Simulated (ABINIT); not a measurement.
# MnSe (F-43m) in ABINIT: single point with PBEsol

Aim: the single point of MnSe with PBEsol.

Everything below comes from runs of ABINIT 10.8.3 (patched build). Logs are shortened: lines on timing, memory, paths and dates and some standing lists are left out, and cuts for length are marked. The log counts tension as positive stress, the text compression.

## (1) The crystal as given

It takes space group F-43m (No. 216, cubic). Conventional cell: a = 5.820 Å, b = 5.820 Å, c = 5.820 Å, α = 90.00°, β = 90.00°, γ = 90.00°. Around Se (site symmetry -43m) lie 4 Mn at 2.52 Å. Mn (site symmetry -43m) has 4 Se at 2.52 Å as nearest neighbours.

## (2) Single point, PBEsol, collinear spin, ferromagnetic start

run.abi reads:

```
# Pseudopotentials
pp_dirpath "./"
pseudos "Se.upf, Mn.upf"

# Structure
acell 7.7769060755 7.7769060755 7.7769060755
rprim
     0.0000000000     0.7071067812     0.7071067812
     0.7071067812     0.0000000000     0.7071067812
     0.7071067812     0.7071067812     0.0000000000
ntypat 2
znucl 34 25
natom 2
typat 1 2
xred
     0.7500000000     0.7500000000     0.7500000000
     0.0000000000     0.0000000000     0.0000000000

# Plane-wave basis
ecut 48.0

# k points
kptopt 1
ngkpt 8 8 8
nshiftk 1
shiftk 0.0 0.0 0.0

# Exchange and correlation
ixc -116133

# Bands and occupations
nband 21
occopt 3
tsmear 0.00183747

# Spin
nsppol 2
spinat
     0.0000000000     0.0000000000     0.0000000000
     0.0000000000     0.0000000000     5.0000000000

# SCF cycle
nstep 100
tolvrs 1.0e-10

# Output
iomode 3
prtwf 0
prtden 0
prteig 0
prtebands 0
enunit 2
```

Potentials or basis: PseudoDojo NC SR PBEsol v0.4.1 standard.

Run with:

```console
$ mpirun --bind-to none -np 4 abinit run.abi > log 2>&1
```

run.abo:

```text
.Version 10.8.3 of ABINIT
 Symmetries : space group F-4 3 m (#216); Bravais cF (face-center cubic)
================================================================================
 Values of the parameters that define the memory need of the present run
     intxc =       0    ionmov =       0      iscf =       7    lmnmax =       6
     lnmax =       6     mgfft =      50  mpssoang =       3    mqgrid =    3001
     natom =       2  nloc_mem =       1    nspden =       2   nspinor =       1
    nsppol =       2      nsym =      24    n1xccc =    2501    ntypat =       2
    occopt =       3   xclevel =       2
       mpw =        5308          nfft =      125000          nkpt =          29
================================================================================
================================================================================

--------------------------------------------------------------------------------
------------- Echo of variables that govern the present computation ------------
--------------------------------------------------------------------------------
 -outvars: echo values of preprocessed input variables --------
            acell      7.7769060755E+00  7.7769060755E+00  7.7769060755E+00 Bohr
              amu      7.89600000E+01  5.49380500E+01
             ecut      4.80000000E+01 Hartree
           enunit           2
              ixc     -116133
         kptrlatt        8    0    0      0    8    0      0    0    8
          kptrlen      6.22152486E+01
            natom           2
            nband          21
            ngfft          50      50      50
             nkpt          29
           nspden           2
           nsppol           2
            nstep         100
             nsym          24
           ntypat           2
           occopt           3
           prtden           0
        prtebands           0
           prteig           0
            prtwf           0
            rprim      0.0000000000E+00  7.0710678120E-01  7.0710678120E-01
                       7.0710678120E-01  0.0000000000E+00  7.0710678120E-01
                       7.0710678120E-01  7.0710678120E-01  0.0000000000E+00
          spgroup         216
           spinat      0.0000000000E+00  0.0000000000E+00  0.0000000000E+00
                       0.0000000000E+00  0.0000000000E+00  5.0000000000E+00
           tolvrs      1.00000000E-10
           tsmear      1.83747000E-03 Hartree
            typat      1  2
           xangst      4.3649999971E+00  4.3649999971E+00  4.3649999971E+00
                       0.0000000000E+00  0.0000000000E+00  0.0000000000E+00
            xcart      8.2486545341E+00  8.2486545341E+00  8.2486545341E+00
                       0.0000000000E+00  0.0000000000E+00  0.0000000000E+00
             xred      7.5000000000E-01  7.5000000000E-01  7.5000000000E-01
[... 141 lines left out ...]
 Fermi (or HOMO) energy (hartree) =   0.17365   Average Vxc (hartree)=  -0.35912
 Magnetization (Bohr magneton)=  4.89184611E+00
 Total spin up =  1.79459231E+01   Total spin down =  1.30540769E+01
 Eigenvalues (hartree) for nkpt=  29  k points, SPIN UP:
 kpt#   1, nband= 21, wtk=  0.00195, kpt=  0.0000  0.0000  0.0000 (reduced coord)
  -2.82618   -1.68752   -1.68752   -1.68752   -1.58434   -1.58434   -1.58434   -1.58415
  -1.58415   -0.34027    0.00042    0.00042    0.00042    0.05078    0.05078    0.18460
   0.18460    0.18460    0.19399    0.37194    0.37194
      occupation numbers for kpt#   1
   1.00000    1.00000    1.00000    1.00000    1.00000    1.00000    1.00000    1.00000
   1.00000    1.00000    1.00000    1.00000    1.00000    1.00000    1.00000    0.00257
   0.00257    0.00257    0.00002    0.00000    0.00000
 prteigrs : prtvol=0 or 1, do not print more k-points.

 Eigenvalues (hartree) for nkpt=  29  k points, SPIN DOWN:
 kpt#   1, nband= 21, wtk=  0.00195, kpt=  0.0000  0.0000  0.0000 (reduced coord)
  -2.67080   -1.58359   -1.58359   -1.58359   -1.58323   -1.58323   -1.52315   -1.52315
  -1.52315   -0.33100    0.06499    0.06499    0.06499    0.20237    0.20237    0.22835
   0.28338    0.28338    0.28338    0.40982    0.40982
      occupation numbers for kpt#   1
   1.00000    1.00000    1.00000    1.00000    1.00000    1.00000    1.00000    1.00000
   1.00000    1.00000    1.00000    1.00000    1.00000    0.00000    0.00000    0.00000
   0.00000    0.00000    0.00000    0.00000    0.00000
 prteigrs : prtvol=0 or 1, do not print more k-points.

 Fermi (or HOMO) energy (eV) =   4.72517   Average Vxc (eV)=  -9.77216
 Eigenvalues (   eV  ) for nkpt=  29  k points, SPIN UP:
 kpt#   1, nband= 21, wtk=  0.00195, kpt=  0.0000  0.0000  0.0000 (reduced coord)
 -76.90436  -45.91979  -45.91979  -45.91979  -43.11209  -43.11209  -43.11209  -43.10697
 -43.10697   -9.25916    0.01154    0.01154    0.01154    1.38188    1.38188    5.02327
   5.02327    5.02327    5.27885   10.12109   10.12109
 prteigrs : prtvol=0 or 1, do not print more k-points.

 Eigenvalues (   eV  ) for nkpt=  29  k points, SPIN DOWN:
 kpt#   1, nband= 21, wtk=  0.00195, kpt=  0.0000  0.0000  0.0000 (reduced coord)
 -72.67618  -43.09179  -43.09179  -43.09179  -43.08201  -43.08201  -41.44700  -41.44700
 -41.44700   -9.00700    1.76848    1.76848    1.76848    5.50682    5.50682    6.21371
   7.71110    7.71110    7.71110   11.15178   11.15178
 prteigrs : prtvol=0 or 1, do not print more k-points.

--- !EnergyTerms
iteration_state     : {dtset: 1, }
comment             : Components of total free energy in Hartree
kinetic             :  1.26912066954860E+02
hartree             :  7.62652639353615E+01
xc                  : -4.21685129119085E+01
Ewald energy        : -1.17757746697517E+02
psp_core            :  4.23206768184453E+00
local_psp           : -2.17315132298525E+02
non_local_psp       : -6.00783863717486E+01
internal            : -2.29910379707633E+02
'-kT*entropy'       : -2.65158302235523E-04
total_energy        : -2.29910644865935E+02
total_energy_eV     : -6.25618735950954E+03
band_energy         : -3.10523734569222E+01
...

 Cartesian components of stress tensor (hartree/bohr^3)
  sigma(1 1)=  1.26383877E-06  sigma(3 2)=  0.00000000E+00
  sigma(2 2)=  1.26383877E-06  sigma(3 1)=  0.00000000E+00
  sigma(3 3)=  1.26383877E-06  sigma(2 1)=  0.00000000E+00

-Cartesian components of stress tensor (GPa)         [Pressure= -3.7183E-02 GPa]
- sigma(1 1)=  3.71834204E-02  sigma(3 2)=  0.00000000E+00
- sigma(2 2)=  3.71834204E-02  sigma(3 1)=  0.00000000E+00
- sigma(3 3)=  3.71834204E-02  sigma(2 1)=  0.00000000E+00

== END DATASET(S) ==============================================================
================================================================================

 -outvars: echo values of variables after computation  --------
            acell      7.7769060755E+00  7.7769060755E+00  7.7769060755E+00 Bohr
           etotal     -2.2991064487E+02
            fcart      1.2241292862E-29  1.2241292862E-29 -3.6723878586E-29
                      -1.2241292862E-29 -1.2241292862E-29  3.6723878586E-29
            rprim      0.0000000000E+00  7.0710678120E-01  7.0710678120E-01
                       7.0710678120E-01  0.0000000000E+00  7.0710678120E-01
                       7.0710678120E-01  7.0710678120E-01  0.0000000000E+00
           strten      1.2638387701E-06  1.2638387701E-06  1.2638387701E-06
                       0.0000000000E+00  0.0000000000E+00  0.0000000000E+00
           xangst      4.3649999971E+00  4.3649999971E+00  4.3649999971E+00
                       0.0000000000E+00  0.0000000000E+00  0.0000000000E+00
             xred      7.5000000000E-01  7.5000000000E-01  7.5000000000E-01
                       0.0000000000E+00  0.0000000000E+00  0.0000000000E+00
 Calculation completed.
```

Run time: 67 s. Hardware: 4 MPI ranks of Intel Xeon 6975P-C (Granite Rapids), shared host; peak memory 0.6 GiB.

What came out:

```yaml
Free_energy: -6256.1874 eV
Pressure: 0.0 GPa
Band_gap_on_the_k_mesh: none (metal or under the smearing width)
Net_moment: 4.89 μB per cell
Site_moments: Se +0.07; Mn +4.08 μB
Valence_electrons_inside_the_program's_atomic_spheres: Se 13.30; Mn 12.79
```

Levels at points of the mesh, in eV from the Fermi level:
Spin up:
```tsv
k point	band 15	band 16	band 17	band 18	band 19	band 20	band 21
(0.00, 0.00, 0.00)	-3.34	0.30	0.30	0.30	0.55	5.40	5.40
(0.50, 0.00, 0.00)	-3.26	-3.07	-0.76	-0.76	2.42	5.86	5.86
(0.50, 0.50, 0.00)	-3.18	-2.90	-2.22	-2.22	2.32	3.80	9.17
```
Spin down:
| k point | band 9 | band 10 | band 11 | band 12 | band 13 | band 14 | band 15 | band 16 | band 17 | band 18 |
| --- | --- | --- | --- | --- | --- | --- | --- | --- | --- | --- |
| (0.00, 0.00, 0.00) | -46.17 | -13.73 | -2.96 | -2.96 | -2.96 | 0.78 | 0.78 | 1.49 | 2.99 | 2.99 |
| (0.50, 0.00, 0.00) | -46.17 | -13.16 | -5.01 | -2.91 | -2.91 | 0.79 | 0.88 | 0.88 | 1.97 | 1.97 |
| (0.50, 0.50, 0.00) | -46.17 | -12.97 | -4.91 | -3.08 | -3.08 | -0.02 | 0.74 | 1.12 | 1.20 | 1.20 |

Caveat: a cell with one magnetic atom can't hold antiferromagnetic order, which such compounds often take; semilocal functionals often make such compounds metallic where correlation or magnetic order opens a gap, which also shifts bond lengths.

## (3) For comparison

An earlier run on the cell as given: functional PBEsol; potentials or basis PseudoDojo NC SR PBEsol v0.4.1 standard; cutoff 1306 eV; k mesh 8 × 8 × 8; occupations fermi-dirac, width 0.05 eV; collinear spin, ferromagnetic start; starting moments [0.0, 4.0] μB.

- Pressure: 0.0 GPa
- Band gap on the k mesh: none (metal or under the smearing width)
- Net moment: 4.89 μB per cell
- Site moments: Se +0.07; Mn +4.08 μB
- Valence electrons inside the program's atomic spheres: Se 13.30; Mn 12.79
